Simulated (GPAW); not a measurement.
The system is LiCl.

```
Cl Li
1.0
     0.00000    2.56477    2.56477
     2.56477    0.00000    2.56477
     2.56477    2.56477    0.00000
Cl Li
1 1
Direct
  0.50000 0.50000 0.50000
  0.00000 0.00000 0.00000
```

| Property | Result |
| --- | --- |
| Program | GPAW 26.7.0 |
| Task | relaxation of cell and atoms |
| Functional | revPBE |
| Dispersion | D3(BJ) |
| Potentials or basis | the program's PAW data sets (release 1.2.1) made for this functional |
| Cutoff | 800 eV |
| Basis | pw |
| k mesh | 9 × 9 × 9 |
| Occupations | fermi-dirac, width 0.05 eV |
| Spin | no spin polarisation |

At the start: pressure -2.3 GPa; volume 16.87 Å³/atom.

Question: Where does the relaxation end?

Answer: Over 4 steps the energy falls by 8.2 meV/atom and the volume is 15.78 Å³/atom (-6.4 %); space group Fm-3m (No. 225, to 0.05 Å).

The path:
| step | energy change (eV) | largest force (eV/Å) | pressure (GPa) | volume (Å³) |
| --- | --- | --- | --- | --- |
| 1 | 0.0000 | 0.0000 | -2.31 | 33.74 |
| 2 | -0.0024 | 0.0000 | -2.16 | 33.57 |
| 3 | -0.0162 | 0.0000 | 0.22 | 31.38 |
| 4 | -0.0164 | 0.0000 | -0.02 | 31.57 |

Final structure:
```
Cl Li
1.0
     0.00000    2.50844    2.50844
     2.50844    0.00000    2.50844
     2.50844    2.50844    0.00000
Cl Li
1 1
Direct
  0.50000 0.50000 0.50000
  0.00000 0.00000 0.00000
```

Caveat: the real-space grid changes only in steps as the cell moves.

Timing: the revPBE+D3(BJ) cell relaxation behind this (2 atoms in its input) needed 51 s of wall time on one thread of Intel Xeon Platinum 8259CL (Skylake/Cascade Lake). The host was shared, so the time is rough.
